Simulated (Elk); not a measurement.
Turning relativity up and down in CsBr

```yaml
crystal:
  lattice:
    - [4.28600, 0.00000, 0.00000]
    - [0.00000, 4.28600, 0.00000]
    - [0.00000, 0.00000, 4.28600]
  atoms:
    - { symbol: Cs, position: [0.00000, 0.00000, 0.00000] }
    - { symbol: Br, position: [0.50000, 0.50000, 0.50000] }
```

The cell is entry 9008788 of the Crystallography Open Database, unrelaxed; the entry departs somewhat from later or room-temperature determinations.

All numbers are PBE results (scalar-relativistic) from Elk 11.2.3 (with local patches), with a Γ-centred 7×7×7 k mesh, Fermi–Dirac smearing of 0.054 eV, R·Kmax = 7.5, lmax = 8, sphere radii Cs 3.08, Br 2.64 bohr, no spin polarisation. Methods: all-electron APW+lo with Dirac cores.

Spin–orbit coupling is left out of the bands (the Dirac cores keep it), which matters for the heavy atoms. Elk's basis wasn't converged run by run; on seven test crystals its gaps without spin–orbit coupling lay within 0.04 eV of a second all-electron code.

The speed of light is multiplied by the factor in the first column at a fixed cell: 100 is the non-relativistic limit, and factors under 1 make relativity stronger than in nature. Core levels are depths below the Fermi level (valence top where gapped); d and s states are counted within 12 eV under the Fermi level.

```tsv
c/c0	gap (eV)	Cs 4s (eV)	Cs 4p splitting (eV)	filled s in the sphere (e)	sphere electrons − Z, Cs
1	4.57	213.0	?	0.02	-1.537
3	4.78	197.9	1.38	0.02	-1.568
5	4.77	196.8	0.49	0.02	-1.570
100	4.76	196.2	0.00	0.02	-1.572
```

(1) Fill in "Cs 4p splitting (eV)" for the row "1".

(2) One more run gave gap (eV) = 4.81, Cs 4s (eV) = 200.1, Cs 4p splitting (eV) = 3.16, filled s in the sphere (e) = 0.02, sphere electrons − Z, Cs = -1.563. By which factor was the speed of light scaled?

(3) How does the Cs 4p splitting scale with c?

## Answers

(1) 13.77.

(2) 2. The s level of the table deepens steadily as c falls, which places it among the rows.

(3) From c/c0 = 1 to 5 it falls from 13.77 to 0.49 eV, a power of c^-2.07. First-order theory gives c^−2, which holds well here.

Time and hardware: 5 timed runs behind this (inputs of 2 atoms) took 21 to 22 s of wall time each (median 21 s), on one thread of Arm Neoverse V1. Launch command: `OMP_NUM_THREADS=1 elk`. The hosts were shared, so the times are rough.
